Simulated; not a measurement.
# TiAl: the effect of functional

Crystal: TiAl.

```
Ti Al
1.0
     3.22090    0.00000    0.00000
     0.00000    3.22090    0.00000
     0.00000    0.00000    3.22090
Ti Al
1 1
Cartesian
  0.0000 0.0000 0.0000
  1.6104 1.6104 1.6104
```

The cell comes from a database or a generator and needn't be the stable form of this composition.

The cell isn't the ideal one: volume scaled by 1.04.

Alike in all runs:

| Item | Value |
| --- | --- |
| Program | unnamed code |
| Task | single point |
| Potentials or basis | all-electron LAPW, scalar-relativistic |
| Basis error allowed | 0.001 eV/atom |
| k mesh | 8 × 8 × 8 |
| Occupations | fermi-dirac, width 0.05 eV |
| Spin | no spin polarisation |

```tsv
functional	cutoff	pressure (GPa)
LDA	199 eV (chosen from the basis error)	-9.5
PBEsol	198 eV (chosen from the basis error)	-6.3
r2SCAN	198 eV (chosen from the basis error)	?
```

**Question.** What does the run with functional r2SCAN give?

**Answer.** Pressure -4.9 GPa.

Runs at the PBE level aren't shown here.

Wall time of the runs with 2 atoms in the input: LDA single point, 15 s; r2SCAN single point, 17 s; PBEsol single point, 19 s. They ran on one thread of Intel Xeon at 2.5 GHz (Skylake/Cascade Lake). Each time covers all that its run computed. The hosts were shared, and the program was a development build.
